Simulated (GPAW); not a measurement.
Write an ASE script for GPAW 26.7.0 that does the following.

```
Task                : equation of state
Functional          : PBE
Potentials or basis : GPAW PAW data sets (gpaw-data 1.2.1)
Cutoff              : 600 eV
Basis               : pw
k mesh              : 7 × 7 × 7
Occupations         : fermi-dirac, width 0.05 eV
Spin                : collinear spin, ferromagnetic start
Starting moments    : [0.0, 0.0, 0.0, 4.0] μB
Maxiter             : 150
Eos scales          : [0.94, 0.96, 0.98, 1.0, 1.02, 1.04, 1.06]
```

MnPt3:

```xyz
4
Lattice="3.9000 0.0000 0.0000 0.0000 3.9000 0.0000 0.0000 0.0000 3.9000" Properties=species:S:1:pos:R:3 pbc="T T T"
Pt    1.9500    1.9500    0.0000
Pt    1.9500    0.0000    1.9500
Pt    0.0000    1.9500    1.9500
Mn    0.0000    0.0000    0.0000
```

The input as run:

run.py

```python
from ase import Atoms
from ase.eos import EquationOfState
from ase.io import Trajectory
from ase.units import GPa
from gpaw import GPAW, PW

atoms = Atoms(['Pt', 'Pt', 'Pt', 'Mn'],
              cell=[[3.9, 0.0, 0.0],
                    [0.0, 3.9, 0.0],
                    [0.0, 0.0, 3.9]],
              scaled_positions=[[0.5, 0.5, 0.0],
                                [0.5, 0.0, 0.5],
                                [0.0, 0.5, 0.5],
                                [0.0, 0.0, 0.0]],
              pbc=True)
atoms.set_initial_magnetic_moments([0.0, 0.0, 0.0, 4.0])

traj = Trajectory('eos.traj', 'w')
volumes, energies = [], []
for x in [0.94, 0.96, 0.98, 1.0, 1.02, 1.04, 1.06]:
    a = atoms.copy()
    a.set_cell(atoms.cell * x**(1 / 3), scale_atoms=True)
    calc = GPAW(mode=PW(600),
                xc='PBE',
                kpts={'size': (7, 7, 7), 'gamma': True},
                occupations={'name': 'fermi-dirac', 'width': 0.05},
                nbands=54,
                convergence={'density': 1e-05, 'energy': 1e-05},
                maxiter=150,
                txt=f'eos-{x:.2f}.txt')
    a.calc = calc
    energies.append(a.get_potential_energy(force_consistent=True))
    volumes.append(a.get_volume())
    p = -a.get_stress()[:3].mean() / GPa
    calc.write(f'eos-{x:.2f}.gpw')
    traj.write(a)
    print(f'{x:.2f} {volumes[-1]:10.4f} A^3 {energies[-1]:14.6f} eV {p:9.3f} GPa', flush=True)

v0, e0, B = EquationOfState(volumes, energies, eos='birchmurnaghan').fit()
print(f'V0 = {v0:.4f} A^3, E0 = {e0:.6f} eV, B0 = {B / GPa:.2f} GPa')
```

Potentials or basis: GPAW PAW data sets (gpaw-data 1.2.1), pw.

Command:

```bash
$ OMP_NUM_THREADS=1 python run.py
```

Results of the run:

```yaml
Equilibrium_volume: 15.14 Å³/atom
Bulk_modulus: 218 GPa
Pressure_derivative_of_the_bulk_modulus: 5.3
```

Run time: 13 min on 1 thread of Intel(R) Xeon(R) Platinum 8375C CPU @ 2.90GHz (Ice Lake) (shared host), peak memory 0.49 GiB.
